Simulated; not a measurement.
Sensitivity of the gradients in AlPO₄ to the input

Cell: a Materials Project structure (computed, not necessarily an observed phase).

Space group R-3:H (No. 148); a = 13.7857, c = 14.8864 Å, γ = 120.00°.

```
site  Wyckoff  site symmetry       x       y       z
  Al      18f              1  0.1037  0.4399  0.5631
   P      18f              1  0.6701  0.5625  0.4411
 O13      18f              1  0.3571  0.0102  0.4997
 O15      18f              1  0.0763  0.6702  0.6571
 O16      18f              1  0.7812  0.5718  0.4656
 O17      18f              1  0.8910  0.8008  0.1241
```

One atom of each set is listed; the run and its k-mesh use a cell of 36 atoms with edges of 9.38, 9.38, 9.38 Å.

Reference run. Method: Kohn–Sham DFT, PBE, plane waves and PAW, scalar-relativistic, 420 eV cutoff, Γ-centred 3×3×3 k-points, Fermi–Dirac smearing 0.02 eV.

Problem. The input is changed as follows: `hamiltonian.dispersion`: not typed → d4; `basis.xc_grid`: not typed → 3. What happens to V_zz (10²¹ V/m²) and η?

Solution. 

| site | V_zz reference | η reference | V_zz changed | η changed |
| --- | --- | --- | --- | --- |
| Al | -0.86 | 0.90 | -0.86 | 0.90 |
| P | -1.01 | 0.83 | -1.01 | 0.83 |
| O13 | 10.50 | 0.10 | 10.50 | 0.10 |
| O15 | 10.43 | 0.10 | 10.43 | 0.10 |
| O16 | 10.58 | 0.10 | 10.58 | 0.10 |
| O17 | 10.37 | 0.07 | 10.37 | 0.07 |

All printed values agree. The dispersion term itself leaves the density as it is. SCF iterations: 8 and 8.

On the reference run: The largest force is 0.7 eV/Å, so the atoms aren't at the calculated equilibrium and relaxing them would move these values.

Of two timed runs behind this (inputs of 36 atoms), the shorter needed 73 s of wall time and the longer 81 s, on one thread of Intel Xeon Platinum 8375C (Ice Lake). Launch command: `dft run input.yaml --threads 1 --pin off --max-ram 2560MiB --backend cpu --events-out ev --progress --plain --runs-dir out`. The hosts were shared, and the program was a development build.
